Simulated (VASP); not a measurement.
# AgI (Iodargyrite) (P6_3mc) in VASP: further runs, part 2 of 2

VASP 6.6.1.

### 8 Equation of state, PBE

This step only gathers the single runs of the series.

What came out:

| Quantity | Value |
| --- | --- |
| Equilibrium volume | 36.38 Å³/atom (rough: see the caveat) |
| Bulk modulus at fixed shape and positions | 26 GPa (rough) |

Energy against volume, from the lowest point:
```csv
volume (Å³/atom),energy (meV/atom)
32.243,48.97
32.929,32.58
33.616,20.01
34.302,10.83
34.988,4.65
35.674,1.14
36.360,0.00
```

Caveat: the minimum lies near or beyond the end of the volumes run; the cell was scaled at fixed shape and fractional positions, which overstates the stiffness of a crystal with free parameters, most of all of layers and chains. Spin-orbit coupling is left out, which matters for the levels of I.

### 9 Equation of state, PBEsol, 32.24 Å³/atom (volume scaled by 0.94)

Input file INCAR:

```
PREC = Accurate ; ENCUT = 520
EDIFF = 1E-7 ; ISMEAR = -1
SIGMA = 0.05 ; LREAL = F
LASPH = T ; NELM = 100
ALGO = Normal ; ISIF = 2
LWAVE = F ; LCHARG = F
GGA = PS ; NBANDS = 26
```

Input file KPOINTS:

```
regular mesh
0
Gamma
  7 7 4
```

Input file POSCAR:

```
AgI
1.0
    4.4963002390      0.0000000000      0.0000000000
   -2.2481501195      3.8939102300      0.0000000000
    0.0000000000      0.0000000000      7.3664875375
I Ag
2 2
Direct
    0.3333333333      0.6666666667      0.5000000000
    0.6666666667      0.3333333333      0.0000000000
    0.3333333333      0.6666666667      0.1300000000
    0.6666666667      0.3333333333      0.6300000000
```

Potentials or basis: VASP PAW PBE potentials, release 64 (I, Ag).

On the command line:

```console
$ cat potpaw_PBE.64/I/POTCAR potpaw_PBE.64/Ag/POTCAR > POTCAR
$ mpirun -np 1 vasp_std > vasp.out
```

Wall time 79 s (1 thread of Intel Xeon Platinum 8259CL at 2.50GHz (Skylake/Cascade Lake), shared host); peak memory 0.28 GiB.

It converged, with:

| Property | Result |
| --- | --- |
| Free energy | -10.8836 eV |
| Pressure | 1.5 GPa |
| Largest force | 0.101 eV/Å |
| Band gap on the k mesh | 1.24 eV, direct |

Caveat: the PAW data sets were made with another functional, which shifts forces and pressure a little; spin-orbit coupling is left out, which moves the levels of the heavy elements.

### 10 Equation of state, PBEsol, 32.93 Å³/atom (volume scaled by 0.96)

INCAR is that of step 9.

KPOINTS is that of step 9.

Input file POSCAR:

```
AgI
1.0
    4.5279653685      0.0000000000      0.0000000000
   -2.2639826842      3.9213330366      0.0000000000
    0.0000000000      0.0000000000      7.4183659196
I Ag
2 2
Direct
    0.3333333333      0.6666666667      0.5000000000
    0.6666666667      0.3333333333      0.0000000000
    0.3333333333      0.6666666667      0.1300000000
    0.6666666667      0.3333333333      0.6300000000
```

On the command line:

```console
$ cat potpaw_PBE.64/I/POTCAR potpaw_PBE.64/Ag/POTCAR > POTCAR
$ mpirun -np 1 vasp_std > vasp.out
```

Run time: 76 s. Hardware: 1 thread of Intel Xeon Platinum 8259CL at 2.50GHz (Skylake/Cascade Lake), shared host; peak memory 0.28 GiB.

It converged, with:

| Quantity | Value |
| --- | --- |
| Free energy | -10.9018 eV |
| Pressure | 0.6 GPa |
| Largest force | 0.093 eV/Å |
| Band gap on the k mesh | 1.24 eV, direct |

Caveat: the PAW data sets were made with another functional, which shifts forces and pressure a little; spin-orbit coupling is left out, which moves the levels of the heavy elements.

### 11 Equation of state, PBEsol, 33.62 Å³/atom (volume scaled by 0.98)

INCAR is that of step 10.

KPOINTS is that of step 10.

Input file POSCAR:

```
AgI
1.0
    4.5591937027      0.0000000000      0.0000000000
   -2.2795968513      3.9483775673      0.0000000000
    0.0000000000      0.0000000000      7.4695286806
I Ag
2 2
Direct
    0.3333333333      0.6666666667      0.5000000000
    0.6666666667      0.3333333333      0.0000000000
    0.3333333333      0.6666666667      0.1300000000
    0.6666666667      0.3333333333      0.6300000000
```

On the command line:

```console
$ cat potpaw_PBE.64/I/POTCAR potpaw_PBE.64/Ag/POTCAR > POTCAR
$ mpirun -np 1 vasp_std > vasp.out
```

Run time: 75 s. Hardware: 1 thread of Intel Xeon Platinum 8259CL at 2.50GHz (Skylake/Cascade Lake), shared host; peak memory 0.29 GiB.

The run converged. Its results:

```
Free energy            : -10.9065 eV
Pressure               : -0.1 GPa
Largest force          : 0.086 eV/Å
Band gap on the k mesh : 1.24 eV, direct
```

Caveat: the PAW data sets were made with another functional, which shifts forces and pressure a little; spin-orbit coupling is left out, which moves the levels of the heavy elements.

### 12 Equation of state, PBEsol, 34.99 Å³/atom (volume scaled by 1.02)

INCAR is that of step 11.

KPOINTS is that of step 11.

Input file POSCAR:

```
AgI
1.0
    4.6203982369      0.0000000000      0.0000000000
   -2.3101991184      4.0013822488      0.0000000000
    0.0000000000      0.0000000000      7.5698027759
I Ag
2 2
Direct
    0.3333333333      0.6666666667      0.5000000000
    0.6666666667      0.3333333333      0.0000000000
    0.3333333333      0.6666666667      0.1300000000
    0.6666666667      0.3333333333      0.6300000000
```

Potentials or basis: VASP PAW PBE potentials, release 64 (I, Ag).

On the command line:

```console
$ cat potpaw_PBE.64/I/POTCAR potpaw_PBE.64/Ag/POTCAR > POTCAR
$ mpirun -np 1 vasp_std > vasp.out
```

It took 71 s on 1 thread of Intel Xeon Platinum 8259CL at 2.50GHz (Skylake/Cascade Lake), shared host; peak memory 0.29 GiB.

It converged, with:

```yaml
Free_energy: -10.8821 eV
Pressure: -1.3 GPa
Largest_force: 0.072 eV/Å
Band_gap_on_the_k_mesh: 1.24 eV, direct
```

Caveat: the PAW data sets were made with another functional, which shifts forces and pressure a little; spin-orbit coupling is left out, which moves the levels of the heavy elements.

### 13 Equation of state, PBEsol, 35.67 Å³/atom (volume scaled by 1.04)

INCAR is that of step 12.

KPOINTS is that of step 12.

Input file POSCAR:

```
AgI
1.0
    4.6504016635      0.0000000000      0.0000000000
   -2.3252008318      4.0273659785      0.0000000000
    0.0000000000      0.0000000000      7.6189587167
I Ag
2 2
Direct
    0.3333333333      0.6666666667      0.5000000000
    0.6666666667      0.3333333333      0.0000000000
    0.3333333333      0.6666666667      0.1300000000
    0.6666666667      0.3333333333      0.6300000000
```

On the command line:

```console
$ cat potpaw_PBE.64/I/POTCAR potpaw_PBE.64/Ag/POTCAR > POTCAR
$ mpirun -np 1 vasp_std > vasp.out
```

It took 87 s on 1 thread of Intel Xeon Platinum 8259CL at 2.50GHz (Skylake/Cascade Lake), shared host; peak memory 0.3 GiB.

It converged, with:

| Property | Result |
| --- | --- |
| Free energy | -10.8556 eV |
| Pressure | -1.8 GPa |
| Largest force | 0.066 eV/Å |
| Band gap on the k mesh | 1.24 eV, direct |

Caveat: the PAW data sets were made with another functional, which shifts forces and pressure a little; spin-orbit coupling is left out, which moves the levels of the heavy elements.

### 14 Equation of state, PBEsol, 36.36 Å³/atom (volume scaled by 1.06)

INCAR is that of step 13.

KPOINTS is that of step 13.

Input file POSCAR:

```
AgI
1.0
    4.6800228549      0.0000000000      0.0000000000
   -2.3400114275      4.0530186827      0.0000000000
    0.0000000000      0.0000000000      7.6674884246
I Ag
2 2
Direct
    0.3333333333      0.6666666667      0.5000000000
    0.6666666667      0.3333333333      0.0000000000
    0.3333333333      0.6666666667      0.1300000000
    0.6666666667      0.3333333333      0.6300000000
```

On the command line:

```console
$ cat potpaw_PBE.64/I/POTCAR potpaw_PBE.64/Ag/POTCAR > POTCAR
$ mpirun -np 1 vasp_std > vasp.out
```

Wall time 90 s (1 thread of Intel Xeon Platinum 8259CL at 2.50GHz (Skylake/Cascade Lake), shared host); peak memory 0.29 GiB.

Results (log left out):

| Property | Result |
| --- | --- |
| Free energy | -10.8213 eV |
| Pressure | -2.2 GPa |
| Largest force | 0.061 eV/Å |
| Band gap on the k mesh | 1.24 eV, direct |

Caveat: the PAW data sets were made with another functional, which shifts forces and pressure a little; spin-orbit coupling is left out, which moves the levels of the heavy elements.

### 15 Equation of state, PBEsol

Potentials or basis: VASP PAW PBE potentials, release 64 (I, Ag).

No new run: the results of the series are fitted here.

Results:

```yaml
Equilibrium_volume: 33.53 Å³/atom
Bulk_modulus_at_fixed_shape_and_positions: 34 GPa
Pressure_derivative_of_the_bulk_modulus: 5.4
```

Energy against volume, from the lowest point:
| volume (Å³/atom) | energy (meV/atom) |
| --- | --- |
| 32.243 | 5.71 |
| 32.929 | 1.18 |
| 33.616 | 0.00 |
| 34.302 | 1.76 |
| 34.988 | 6.11 |
| 35.674 | 12.71 |
| 36.360 | 21.30 |

Caveat: the cell was scaled at fixed shape and fractional positions, which overstates the stiffness of a crystal with free parameters, most of all of layers and chains; the PAW data sets were made with another functional, which shifts forces and pressure a little. The run has no spin-orbit coupling, so splittings on I are missing.
